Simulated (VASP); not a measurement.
# Cu3SbS4 (I-42m) in VASP: single point with PBE

Aim: the single point of Cu3SbS4 with PBE.

Program: VASP 6.6.1. These are calculated values, not measurements. Logs are shortened: lines on timing, memory, paths and dates and some standing lists are left out, and cuts for length are marked.

## (1) Starting point

Symmetry: I-42m, No. 121, tetragonal system. The conventional cell has a = 5.365 Å, b = 5.365 Å, c = 10.738 Å, α = 90.00°, β = 90.00°, γ = 90.00°. Cu (site symmetry -4) has 4 S at 2.29 Å as nearest neighbours. Around Cu (site symmetry -42m) lie 4 S at 2.29 Å. Sb (site symmetry -42m) has 4 S at 2.44 Å as nearest neighbours. S (site symmetry m) has 3 Cu at 2.29 Å and 1 Sb at 2.44 Å as nearest neighbours.

The cell is a database's computed one.

## (2) Single point, PBE

Contents of INCAR:

```
PREC = Accurate
ENCUT = 520
EDIFF = 1E-6
ISMEAR = 0
SIGMA = 0.1
LREAL = F
LASPH = T
NELM = 100
ALGO = Fast
ISIF = 2
LWAVE = F
LCHARG = F
GGA = PE
NBANDS = 41
```

Contents of KPOINTS:

```
Automatic mesh
0
Gamma
  4 4 4
```

Contents of POSCAR:

```
Cu3SbS4
1.0
   -2.6827170000      2.6827170000      5.3690230000
    2.6827170000     -2.6827170000      5.3690230000
    2.6827170000      2.6827170000     -5.3690230000
Cu Sb S
3 1 4
Direct
    0.2500000000      0.7500000000      0.5000000000
    0.7500000000      0.2500000000      0.5000000000
    0.5000000000      0.5000000000      0.0000000000
    0.0000000000      0.0000000000      0.0000000000
    0.1302100000      0.1302100000      0.5235250000
    0.8697900000      0.3933150000      0.0000000000
    0.3933150000      0.8697900000      0.0000000000
    0.6066850000      0.6066850000      0.4764750000
```

Potentials or basis: VASP PAW PBE potentials, release 64 (Cu, Sb, S).

Launch:

```
$ cat potpaw_PBE.64/Cu/POTCAR potpaw_PBE.64/Sb/POTCAR potpaw_PBE.64/S/POTCAR > POTCAR
$ mpirun -np 1 vasp_std > vasp.out
```

OUTCAR:

```text
PREC = Accurate
   ENCUT = 520
   EDIFF = 1E-6
   ISMEAR = 0
   LREAL = F
   LASPH = T
   NELM = 100
   ISIF = 2
   GGA = PE

 ion  position               nearest neighbor table
   1  0.250  0.750  0.500-   5 2.29   7 2.29   8 2.29   6 2.29
   2  0.750  0.250  0.500-   5 2.29   6 2.29   8 2.29   7 2.29
   3  0.500  0.500  0.000-   5 2.29   6 2.29   7 2.29   8 2.29
   4  0.000  0.000  0.000-   5 2.44   6 2.44   7 2.44   8 2.44
   5  0.130  0.130  0.524-   1 2.29   2 2.29   3 2.29   4 2.44
   6  0.870  0.393  0.000-   1 2.29   2 2.29   3 2.29   4 2.44
   7  0.393  0.870  0.000-   2 2.29   1 2.29   3 2.29   4 2.44
   8  0.607  0.607  0.476-   1 2.29   2 2.29   3 2.29   4 2.44

  LATTYP: Found a body centered tetragonal cell.
 ALAT       =     5.3654340000
 C/A-ratio  =     2.0013378228

  Lattice vectors:

 A1 = (  -2.6827170000,   2.6827170000,   5.3690230000)
 A2 = (   2.6827170000,  -2.6827170000,   5.3690230000)
 A3 = (   2.6827170000,   2.6827170000,  -5.3690230000)

Analysis of symmetry for initial positions (statically):
=====================================================================
 Subroutine PRICEL returns:
 Original cell was already a primitive cell.

 Routine SETGRP: Setting up the symmetry group for a
 body centered tetragonal supercell.

 Subroutine GETGRP returns: Found  8 space group operations
 (whereof  8 operations were pure point group operations)
 out of a pool of 16 trial point group operations.

The static configuration has the point symmetry D_2d.

Analysis of symmetry for dynamics (positions and initial velocities):
=====================================================================
 Subroutine PRICEL returns:
 Original cell was already a primitive cell.

 Routine SETGRP: Setting up the symmetry group for a
 body centered tetragonal supercell.

 Subroutine GETGRP returns: Found  8 space group operations
 (whereof  8 operations were pure point group operations)
 out of a pool of 16 trial point group operations.

The dynamic configuration has the point symmetry D_2d.

 Subroutine INISYM returns: Found  8 space group operations
 (whereof  8 operations are pure point group operations),
 and found     1 'primitive' translations

----------------------------------------------------------------------------------------

                                     Primitive cell

  volume of cell :     154.5628

[... 95 lines left out ...]
   ISYM   =      2    0-nonsym 1-usesym 2-fastsym
   POTIM  = 0.5000    time-step for ionic-motion
   TEBEG  =    0.0;   TEEND  =   0.0 temperature during run
   PSTRESS=    0.0 pullay stress
   NELECT =      62.0000    total number of electrons
   NUPDOWN=      -1.0000    fix difference up-down
   EMIN   =  10.00;   EMAX   =-10.00  energy-range for DOS
   EFERMI =   0.00;   METHOD = LEGACY
   ISMEAR =     0;   SIGMA  =   0.10  broadening in eV -4-tet -1-fermi 0-gaus
   EFERMI_NEDOS =   21; number of points for ismear=-14 and -15
   IALGO  =     68    algorithm
   IMIX   =      4    mixing-type and parameters
     AMIX     =   0.40;   BMIX     =  1.00
     AMIX_MAG =   1.60;   BMIX_MAG =  1.00
  volume/ion in A,a.u.               =      19.32       130.38
  Fermi-wavevector in a.u.,A,eV,Ry     =   1.207361  2.281581 19.833486  1.457720
  Thomas-Fermi vector in A             =   2.343001
   LORBIT       =      0    0 simple, 1 ext, 2 COOP (PROOUT), +10 PAW based schemes
   GGA     = PE    functional components
   LHFCALC =     F    Hartree Fock is set to
   AEXX    =    0.0000 exact exchange contribution
   IVDW    =     0    specifies the selected vdW correction
   LEPSILON=     F    determine dielectric tensor
   LRPA    =     F    only Hartree local field effects (RPA)
 non-spin polarized calculation
 RMM-DIIS sequential band-by-band and
 Gauss-broadening in eV      SIGMA  =   0.10
  energy-cutoff  :      520.00
  volume of cell :      154.56
 maximum number of plane-waves:      4210
 NGX is ok and might be reduce to    50
   NGX = 25   NGY = 25   NGZ = 25

 number of electron      61.9999977 magnetization

 Free energy of the ion-electron system (eV)
  ---------------------------------------------------
  ext. energy  EPLUGINS =         0.00000000
  ---------------------------------------------------
  free energy    TOTEN  =       -33.63793224 eV

  energy without entropy =      -33.63336918  energy(sigma->0) =      -33.63565071

 E-fermi :   5.6177     XC(G=0):  -9.9299

 val. band max:        5.5429555352   @ k =  -0.2500   0.2500   0.0000
 cond. band min:       5.6820876941   @ k =   0.2500   0.2500   0.2500
 fundamental gap:      0.1391321588
 Fermi energy:         5.6177135094

 k-point     1 :       0.0000    0.0000    0.0000
  band No.  band energies     occupation
      1      -9.4795      2.00000
      2      -7.6825      2.00000
      3      -7.6630      2.00000
      4      -7.6630      2.00000
      5      -4.0852      2.00000
      6      -0.3433      2.00000
[... 561 lines left out ...]
     40      11.5866      0.00000
     41      11.5938      0.00000

------------------------ aborting loop because EDIFF is reached ----------------------------------------

  FORCE on cell =-STRESS in cart. coord.  units (eV):
  Direction    XX          YY          ZZ          XY          YZ          ZX
  --------------------------------------------------------------------------------------
  -------------------------------------------------------------------------------------
  Total        2.6778132      2.6778132      2.6579187      0.0000000      0.0000000      0.0000000
  in kB       27.7578536     27.7578536     27.5516299      0.0000000      0.0000000      0.0000000
  external PRESSURE =      27.6891124 kB  Pullay stress =       0.0000000 kB

 VOLUME and BASIS-vectors are now :
 -----------------------------------------------------------------------------
  energy-cutoff  :      520.00
  volume of cell :      154.56
      direct lattice vectors                 reciprocal lattice vectors
    -2.682717000  2.682717000  5.369023000     0.000000000  0.186378213  0.093126813
     2.682717000 -2.682717000  5.369023000     0.186378213  0.000000000  0.093126813
     2.682717000  2.682717000 -5.369023000     0.186378213  0.186378213  0.000000000

 POSITION                                       TOTAL-FORCE (eV/Angst)
 -----------------------------------------------------------------------------------
      2.68272      0.00000      2.68451         0.000000     -0.000000      0.000000
      0.00000      2.68272      2.68451        -0.000000     -0.000000      0.000000
      0.00000      0.00000      5.36902         0.000000     -0.000000      0.000000
      0.00000      0.00000      0.00000         0.000000     -0.000000      0.000000
      1.40447      1.40447     -1.41262         0.126414      0.126414     -0.123314
     -1.27825      1.27825      6.78164         0.126414     -0.126414      0.123314
      1.27825     -1.27825      6.78164        -0.126414      0.126414      0.123314
      1.27825      1.27825      3.95641        -0.126414     -0.126414     -0.123314
 -----------------------------------------------------------------------------------
    total drift:                                0.000010      0.000010      0.000012

  FREE ENERGIE OF THE ION-ELECTRON SYSTEM (eV)
  ---------------------------------------------------
  free  energy   TOTEN  =       -33.6379322373 eV

  energy  without entropy=      -33.6333691823  energy(sigma->0) =      -33.63565071
```

OSZICAR:

```text
N       E                     dE             d eps       ncg     rms          rms(c)
DAV:   1     0.557489361066E+03    0.55749E+03   -0.25316E+04  1066   0.170E+03
DAV:   2     0.457067686652E+02   -0.51178E+03   -0.48874E+03  1087   0.385E+02
DAV:   3    -0.321288377477E+02   -0.77836E+02   -0.74931E+02  1513   0.168E+02
DAV:   4    -0.371942656773E+02   -0.50654E+01   -0.50113E+01  1659   0.452E+01
DAV:   5    -0.372982714239E+02   -0.10401E+00   -0.10389E+00  1692   0.697E+00    0.217E+01
RMM:   6    -0.386066102838E+02   -0.13083E+01   -0.62780E+01  1271   0.856E+01    0.157E+01
RMM:   7    -0.336657011430E+02    0.49409E+01   -0.20699E+01  1168   0.516E+01    0.723E+00
RMM:   8    -0.336996740320E+02   -0.33973E-01   -0.23105E+00  1247   0.144E+01    0.401E+00
RMM:   9    -0.336421991619E+02    0.57475E-01   -0.10747E+00  1299   0.101E+01    0.142E+00
RMM:  10    -0.336463836474E+02   -0.41845E-02   -0.39576E-01  1509   0.376E+00    0.102E+00
RMM:  11    -0.336383054515E+02    0.80782E-02   -0.97805E-02  1496   0.182E+00    0.624E-01
RMM:  12    -0.336374261833E+02    0.87927E-03   -0.24747E-02  1494   0.903E-01    0.231E-01
RMM:  13    -0.336379618795E+02   -0.53570E-03   -0.68001E-03  1567   0.457E-01    0.941E-02
RMM:  14    -0.336379008866E+02    0.60993E-04   -0.13736E-03  1515   0.216E-01    0.554E-02
RMM:  15    -0.336379328404E+02   -0.31954E-04   -0.34989E-04  1505   0.955E-02    0.262E-02
RMM:  16    -0.336379329006E+02   -0.60161E-07   -0.78238E-05  1567   0.414E-02    0.149E-02
RMM:  17    -0.336379322215E+02    0.67907E-06   -0.15678E-05  1347   0.183E-02    0.814E-03
RMM:  18    -0.336379322373E+02   -0.15823E-07   -0.22882E-06   909   0.111E-02
   1 F= -.33637932E+02 E0= -.33635651E+02  d E =-.456305E-02
```

It took 1.9 min on 1 thread of Intel Xeon Platinum 8488C (Sapphire Rapids), shared host; peak memory 0.38 GiB.

What came out:

```yaml
Free_energy: -33.6379 eV
Pressure: 2.8 GPa
Largest_force: 0.217 eV/Å
Band_gap_on_the_k_mesh: none (metal or under the smearing width)
```

Forces in eV/Å, atoms in the order of the input:
```
Cu   0.000  0.000  0.000
Cu   0.000  0.000  0.000
Cu   0.000  0.000  0.000
Sb   0.000  0.000  0.000
S    0.126  0.126 -0.123
S    0.126 -0.126  0.123
S   -0.126  0.126  0.123
S   -0.126 -0.126 -0.123
```

Caveat: the k mesh is coarse (spacing up to 0.41 Å⁻¹), so the values aren't converged; the run has no spin polarisation.
